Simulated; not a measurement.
# RbO: the band gap up the ladder of functionals

One table from this session's results is given with a row withheld; the runs are named, their logs left out.

The runs shown are made with an electronic-structure code. PAW datasets, plane waves. (Simulation; spin polarisation is off.)

**Starting point**

The cell was relaxed beforehand with r2SCAN.

It is orthorhombic, Immm (No. 71); a = 4.180 Å, b = 5.988 Å, c = 7.064 Å in the conventional setting, 22.10 Å³ an atom. Rb has 6 O at 2.81–2.88 Å; O has 1 O at 1.51 Å.

As a file:

```
CELL_PARAMETERS angstrom
-2.08999 2.99397 3.53194
2.08999 -2.99397 3.53194
2.08999 2.99397 -3.53194
ATOMIC_POSITIONS crystal
Rb 0.25622 0.25622 0.00000
Rb 0.74378 0.74378 0.00000
O 0.62573 0.00000 0.62573
O 0.37427 0.00000 0.37427
```

Set-up of the first run:

File input.yaml:

```yaml
crystal:
  lattice:
    - [-2.0899919707, 2.9939651947, 3.5319415075]
    - [2.0899919707, -2.9939651947, 3.5319415075]
    - [2.0899919707, 2.9939651947, -3.5319415075]
  atoms:
    - { symbol: Rb, position: [0.2562183682, 0.2562183682, 0.0] }
    - { symbol: Rb, position: [0.7437816318, 0.7437816318, 0.0] }
    - { symbol: O, position: [0.6257252107, 0.0, 0.6257252107] }
    - { symbol: O, position: [0.3742747893, 0.0, 0.3742747893] }
kpoints:
  mp_grid: { grid: [8, 8, 8] }
  band_path:
    path:
      - [[0.0, 0.0, 0.0], [0.5, 0.5, -0.5], [0.3375391325507, 0.6624608674493, -0.3375391325507]]
      - [[-0.3375391325507, 0.3375391325507, 0.3375391325507], [0.0, 0.0, 0.0], [0.4296414277334, -0.4296414277334, 0.4296414277334]]
      - [[0.5703585722666, 0.4296414277334, -0.4296414277334], [0.5, 0.5, -0.5]]
      - [[0.0, 0.0, 0.0], [4.434561220672e-18, 0.5, -4.434561220672e-18], [0.25, 0.25, 0.25], [0.5, 4.434561220672e-18, -4.434561220672e-18], [0.0, 0.0, 0.0], [-3.408259541639e-18, 3.408259541639e-18, 0.5], [0.25, 0.25, 0.25]]
    npoints: 10
hamiltonian:
  xc: pbe
scf:
  occupations: { method: fermi_dirac, width: 0.02 }
  n_extra_bands: 5
output:
  forces: true
  stress: true
  eigenvalues: true
```

Run with:

```sh
$ dft run input.yaml --threads 2 --pin off --max-ram 2211MiB --backend cpu --events-out ev --progress --plain --runs-dir out
```

Among the steps run: PBE bands along the symmetry lines; r2SCAN at the same geometry; Single point with HSE06; Single point with PBE+SOC; Single point with PBE0; LDA at the same geometry; Quasiparticle levels, G0W0@PBE.

One of the session's tables, all rows but one given; the rest of the session is left out.

| level | gap (eV) |
| --- | --- |
| PBE | 1.86 |
| r2SCAN | 2.25 |
| HSE06 | 3.39 |
| PBE+SOC | 1.87 |
| PBE0 | ? |
| LDA | 1.61 |
| G0W0@PBE (263 empty bands) | 3.53 |

Estimate the missing values for PBE0.

**Answer.** gap (eV): 4.15. In the column «gap (eV)» it is the highest.

Meshes: PBE 8×8×8, r2SCAN 8×8×8, HSE06 6×6×6, PBE+SOC 8×8×8, PBE0 6×6×6, LDA 8×8×8

Against G0W0@PBE, PBE is short by 1.67 eV, at 53 % of it, and r2SCAN 64 %. PBE0 lies 0.76 eV above HSE06, which differs from it by screening the long-range exchange. G0W0 values are finite-basis, finite-mesh values.

Limits of these values: Warnings in the runs' records: stress exchange threshold loose, stress scf threshold loose.

Run times: 7 timed runs behind this (inputs of 4 atoms) took 4.3 s to 4.6 min of wall time each (median 35 s), on 2 threads of Intel Xeon Platinum 8488C (Sapphire Rapids). For example: LDA single point, 4.3 s; PBE band structure, 7.2 s; r2SCAN single point, 13 s; HSE06 single point, 4.5 min; PBE0 single point, 4.6 min. Each time covers all that its run computed. The hosts were shared, and the program was a development build.
